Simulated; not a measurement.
# Ge: other elements on the same sites

Method: DFT PBEsol, scalar-relativistic, plane waves, PAW. (420 eV cutoff, 12×12×6 k-mesh, Gaussian smearing of 0.10 eV, no spin polarisation)

The relaxed crystal:

```yaml
crystal:
  lattice:
    - [3.99697, 0.00000, 0.00000]
    - [-1.99848, 3.46148, 0.00000]
    - [0.00000, 0.00000, 6.59637]
  atoms:
    - { symbol: Ge, position: [0.66667, 0.33333, 0.06291] }
    - { symbol: Ge, position: [0.33333, 0.66667, 0.56291] }
    - { symbol: Ge, position: [0.66667, 0.33333, 0.43709] }
    - { symbol: Ge, position: [0.33333, 0.66667, 0.93709] }
```

Each substitution replaces an element on all its sites; cell and atoms are then relaxed within the symmetry of the start. The crystals needn't be the stable forms of their compositions. Mesh and smearing follow each crystal's size and gap, and all runs are without spin polarisation. Gaps are Kohn–Sham gaps over the whole zone.

Energies of formation count from the elements' standard states in the same functional (gases as molecules, bromine and mercury as crystals, carbon as graphite, phosphorus as black phosphorus), at zero temperature and without zero-point motion.

Spin-orbit coupling is left out, which matters for the bands and energies of heavy elements.

(1) Rank these by volume per atom, smallest first.
A. Ga (Ge→Ga)
B. Sn (Ge→Sn)
C. Pb (Ge→Pb)
D. Si (Ge→Si)
E. Ge (the start)

(2) Rank them by formation energy in this structure, most negative first. Some lie within 10 meV/atom of each other, which is a tie at this accuracy.
A. Ge (the start)
B. Si (Ge→Si)
C. Ga (Ge→Ga)
D. Sn (Ge→Sn)
E. Pb (Ge→Pb)

Results:

(1) D (20.03 Å³), A (22.21 Å³), E (22.82 Å³), B (34.89 Å³), C (41.16 Å³).

(2) B (0.009 eV/atom), A (0.013 eV/atom), D (0.043 eV/atom), C (0.175 eV/atom), E (0.365 eV/atom).

Cost: 11 of the runs behind this took 0.85 s to 2.7 min of wall time each (median 24 s), on 1 to 4 threads of Intel Xeon Platinum 8175M (Skylake/Cascade Lake) or Intel Xeon Platinum 8259CL (Skylake/Cascade Lake), where recorded. Launch command of the longest: `dft run input.yaml --threads 1 --pin off --max-ram 2560MiB --backend cpu --events-out ev --progress --plain --runs-dir out`. Some hosts were shared, so the times are rough. The program was a development build.
